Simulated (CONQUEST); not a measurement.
The system is GaP.

```
CELL_PARAMETERS angstrom
3.85409 0.00000 0.00000
0.00000 3.85409 0.00000
0.00000 0.00000 5.45050
ATOMIC_POSITIONS crystal
Ga 0.00000 0.00000 0.00000
Ga 0.50000 0.50000 0.50000
P 0.00000 0.50000 0.25000
P 0.50000 0.00000 0.75000
```

```yaml
Program: CONQUEST 1.3
Task: single point
Functional: PBE
Potentials_or_basis: PseudoDojo NC PBE, SZP, grid cutoff 120 Ha
k_mesh: 7 × 7 × 5
Occupations: fermi-dirac, width 0.05 eV
Spin: no spin polarisation
```

On this cell: pressure 6.8 GPa; largest force zero by symmetry; band gap on the k mesh 1.67 eV.

The same run follows on a disturbed copy (atoms moved at random, drawn with an rms of 0.05 Å):

```
Ga P
1.0
     3.85409    0.00000    0.00000
     0.00000    3.85409    0.00000
     0.00000    0.00000    5.45050
Ga P
2 2
Direct
  0.00885 0.00717 0.99145
  0.50885 0.50717 0.49145
  0.00019 0.50025 0.24738
  0.50019 0.00025 0.74738
```

**Question.** What changes?

**Answer.** The energy moves by +9.0 meV/atom; pressure 6.9 GPa; largest force 0.679 eV/Å; band gap on the k mesh 1.47 eV.

Forces on the atoms (eV/Å):
```
Ga  -0.457 -0.299  0.403
Ga  -0.457 -0.299  0.403
P    0.447  0.290 -0.397
P    0.447  0.290 -0.397
```

Caveats: the atomic basis is small; an odd mesh through Γ misses points on the zone boundary, where band edges often lie; the basis of atomic orbitals isn't converged, which shifts pressures, moduli and gaps; the box holds several primitive cells, so bands are folded and the points are those of the box's own zone (some runs); the run breaks the cell's symmetry a little (some runs).

Cost: of two timed runs behind this (PBE single point), the shorter took 56 s of wall time and the longer 58 s, on one thread of Intel Xeon Platinum 8259CL (Skylake/Cascade Lake). Launch command: `Conquest`. The hosts were shared with other jobs, which can slow a run.
